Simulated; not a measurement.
CaCl2:

```
Ca Cl
1.0
     6.40524    0.00000    0.00000
     0.00000    6.40524    0.00000
     0.00000    0.00000    4.18433
Ca Cl
2 4
Direct
  0.00000 0.00000 0.00000
  0.50000 0.50000 0.50000
  0.19680 0.80320 0.50000
  0.30320 0.30320 0.00000
  0.80320 0.19680 0.50000
  0.69680 0.69680 0.00000
```

The cell comes from a database or a generator and needn't be the stable form of this composition.

* Program: an electronic-structure code
* Task: relaxation of cell and atoms
* Functional: PBEsol
* Dispersion: D3(BJ)
* Potentials or basis: built-in PAW
* Cutoff: 420 eV (not typed: the program's choice for these potentials)
* k mesh: 3 × 3 × 5
* Occupations: fermi-dirac, width 0.05 eV
* Spin: no spin polarisation

At the start: volume 28.61 Å³/atom.

Task: How do energy, volume and symmetry change on relaxing?

Result: It ends after 4 steps and the volume is 26.87 Å³/atom (-6.1 %); space group P4_2/mnm (No. 136, to 0.05 Å).

Step by step:
```tsv
step	energy change (eV)	largest force (eV/Å)	volume (Å³)
1	0.0000	0.0492	171.67
2	-0.0730	0.0444	160.55
3	-0.0738	0.0096	161.21
4	-0.0738	0.0096	161.21
```

Final structure:
```cif
data_structure
_symmetry_space_group_name_H-M 'P 1'
_symmetry_Int_Tables_number 1
_cell_length_a 6.2704
_cell_length_b 6.2704
_cell_length_c 4.1003
_cell_angle_alpha 90.000
_cell_angle_beta 90.000
_cell_angle_gamma 90.000
_cell_volume 161.21
loop_
_atom_site_label
_atom_site_type_symbol
_atom_site_fract_x
_atom_site_fract_y
_atom_site_fract_z
_atom_site_occupancy
Ca1 Ca 0.00000 0.00000 0.00000 1
Ca2 Ca 0.50000 0.50000 0.50000 1
Cl1 Cl 0.19736 0.80264 0.50000 1
Cl2 Cl 0.30264 0.30264 0.00000 1
Cl3 Cl 0.80264 0.19736 0.50000 1
Cl4 Cl 0.69736 0.69736 0.00000 1
```

Caveat: the plane-wave basis is chosen anew once the cell has moved, so the energies of steps on either side of that aren't comparable; the PAW data sets come from PBE, with cores solved anew for the run's functional, which leaves a small shift of forces and pressure.

The PBEsol+D3(BJ) cell relaxation behind this (6 atoms in its input) needed 8.1 s of wall time on 2 threads of Arm Neoverse V2, with a peak memory of 0.41 GiB. Launch command: `dft run input.yaml --threads 2 --pin off --max-ram 5632MiB --backend cpu --events-out ev --progress --plain --runs-dir out`. The host was shared with other jobs. The program was a development build.
